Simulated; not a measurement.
ScH$_{2}$: one input, then a changed one

Structure from Materials Project entry mp-24237 (possibly hypothetical), not relaxed further.

First run: DFT, r2SCAN, all-electron PAW with datasets made for the crystal, scalar-relativistic.

Command: `dft run input.yaml --threads 1 --pin off --max-ram 4096MiB --backend cpu --events-out ev --progress --plain --runs-dir out` The run took about 15 s on 1 thread of a shared machine.

```yaml
crystal:
  lattice:
    - [0.0, 2.3840871903, 2.3840871903]
    - [2.3840871903, 0.0, 2.3840871903]
    - [2.3840871903, 2.3840871903, 0.0]
  atoms:
    - { symbol: Sc, position: [0.0, 0.0, 0.0] }
    - { symbol: H, position: [0.25, 0.25, 0.25] }
    - { symbol: H, position: [0.75, 0.75, 0.75] }
kpoints:
  mp_grid: { grid: [12, 12, 12] }
  band_path:
    path:
      - [0.0, 0.0, 0.0]
      - [0.5, 0.0, 0.5]
      - [0.625, 0.25, 0.625]
      - [0.375, 0.375, 0.75]
      - [0.0, 0.0, 0.0]
      - [0.5, 0.5, 0.5]
      - [0.5, 0.25, 0.75]
      - [0.5, 0.0, 0.5]
    npoints: 8
scf:
  occupations: { method: fermi_dirac, width: 0.08 }
hamiltonian:
  xc: r2scan
  pseudopotentials: { kind: all_electron, datasets: crystal }
output:
  forces: true
  stress: true
  eigenvalues: true
  efg: { contact_densities: true }
```

Result: converged; pressure -0.32 GPa; 8 SCF iterations.

Spin polarisation is left out, and whether a magnetic state lies lower isn't shown here.

The input is then changed:

```diff
@@ -23,7 +23,9 @@
 scf:
   occupations: { method: fermi_dirac, width: 0.08 }
+  algorithm: density_mixing
 hamiltonian:
   xc: r2scan
   pseudopotentials: { kind: all_electron, datasets: crystal }
+  hubbard: { sites: [{ species: Sc, l: d, u_eff: 1.0 }], double_counting: fll }
 output:
   forces: true
@@ -31,3 +33,4 @@
   eigenvalues: true
   efg: { contact_densities: true }
+accuracy: high
```

**Question.** What does the second run give?

**Answer.** It was refused before any iteration. The program says:
```
Error: hamiltonian.pseudopotentials.datasets: crystal, beside a feature not held to (accuracy, as the run sets its own cutoffs) — the datasets of this kind: all_electron run are made for its crystal, and no such run has been held to what stands beside, or a reason given rules it out; change each as told or leave it out, or set another kind (and leave the keys of all_electron out)
```
